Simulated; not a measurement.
A 6-atom cell of TaAlO₄ (Cmmm) from a materials database, relaxed with r2SCAN: it is orthorhombic, Cmmm (No. 65); conventional cell a = 6.380 Å, b = 6.496 Å, c = 2.987 Å, 10.32 Å³ an atom. Ta has 6 O at 1.97–1.99 Å; Al has 6 O at 1.93–1.94 Å; O has 2 Al at 1.93 Å and 1 Ta at 1.97 Å; O has 1 Al at 1.94 Å and 2 Ta at 1.99 Å. The primitive cell holds 6 atoms in 61.90 Å³. Calculated for a static, non-magnetic cell.

Computed values: PBE gives a gap of 1.97 eV and PBE0 (25 % exact exchange) 4.26 eV; one over PBE's mean ε∞ is 0.218. HSE06 (4×4×6) gives a least gap of 3.49 eV, direct.

**What is the density?** The cell holds 1 Ta, 1 Al, 4 O: M = 1×180.948 + 1×26.982 + 4×15.999 = 271.93 u in V = 61.90 Å³. ρ = 1.66054 × M/V = 1.66054 × 271.93/61.90 = 7.295 g/cm³, for the static r2SCAN lattice.

**Taking the gap as linear in the share of unscreened exchange, estimate the gap of the hybrid whose share is 1/ε∞.** The slope is (4.26 − 1.97)/0.25 = 9.16 eV per unit share, so E_g ≈ 1.97 + 9.16 × 0.218 = 3.97 eV. The run with that share gives 3.95 eV (4×4×6 mesh), -0.01 eV from the straight line.

**At what wavelength does absorption set in by HSE06, excitons left aside?** λ = 1239.84 eV nm/E: 355 nm for the least gap. That lies in the ultraviolet, so by this gap the crystal is transparent to visible light.

No spin-orbit coupling is included; it can move band edges with weight on the heavy atoms by tenths of an eV.

The meshes of the hybrids are coarse, so their gaps aren't converged to the digits shown.

Time and hardware: 8 timed runs behind this (inputs of 6 atoms) needed 1.9 to 70 s of wall time each (median 32 s), on 4 threads of Arm Neoverse V2. Among them: PBE band structure, 2.6 s; PBE relaxation, 11 s; r2SCAN relaxation, 21 s; PBE0 single point, 43 s; HSE06 single point, 44 s. The times give a sense of scale, and aren't a controlled comparison. The hosts were shared, so the times are rough. The program was a development build.
